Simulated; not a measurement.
**What DFT gives for BaLi2Si**

```xyz
8
Lattice="4.7261 0.0000 0.0000 0.0000 6.7303 0.0000 0.0000 0.0000 6.2317" Properties=species:S:1:pos:R:3 pbc="T T T"
Li    0.0000    1.6826    3.7266
Li    0.0000    5.0477    3.7266
Li    2.3631    1.6826    2.5052
Li    2.3631    5.0477    2.5052
Si    0.0000    3.3651    1.8820
Si    2.3631    0.0000    4.3497
Ba    0.0000    0.0000    0.6107
Ba    2.3631    3.3651    5.6210
```

Level: PBE, no spin polarisation; 420 eV; 7×5×6 Γ-centred mesh; fermi-dirac occupations (width 0.1 eV); the program, fixed geometry.

(1) Metal or insulator?

(2) What does the stress say?

(3) Describe some of the short contacts.

(4) Is it stable against the elements?

(5) How is the charge shared?

(6) Where is the largest force?

Origin: a database entry at a rescaled volume.

## Answers

(1) It is a metal, with about 1 states/eV a cell as the mean within 0.25 eV of the Fermi level.

(2) The pressure is 0.2 GPa (compression positive), so with the atoms held at these fractions the cell is close to zero pressure. The principal stresses -0.7, 0.7, 0.7 GPa differ, so its shape would change too.

(3) Li–Si at 2.50 Å: least valence density 0.14 e/Å³ and ELF 0.07 there. Li–Li at 2.66 Å: least valence density 0.07 e/Å³ and ELF 0.13 there. Ba–Si at 3.43 Å: least valence density 0.12 e/Å³ and ELF 0.20 there. These are pseudo-fields; inside the PAW spheres they differ from the all-electron ones.

(4) -0.23 eV an atom against the elements' usual phases (free molecules for gases, crystals otherwise, with no correction for O₂ or N₂), so it is bound against them; other compounds may still compete. Relaxing would lower it.

(5) Bader charges in e: Ba +0.99, Li +0.81, Si -2.61. In the mean Ba gives up most and Si takes most.

(6) The largest is on Li2 (and as large on other atoms): 0.66 eV/Å, components (0.00, 0.66, 0.08). It makes 139° with the line to a nearest neighbour, Si5 at 2.50 Å, pointing away from it.

Time and hardware: the run behind this (8 atoms in its input) needed 59 s on one thread (processor not recorded). The program was a development build.
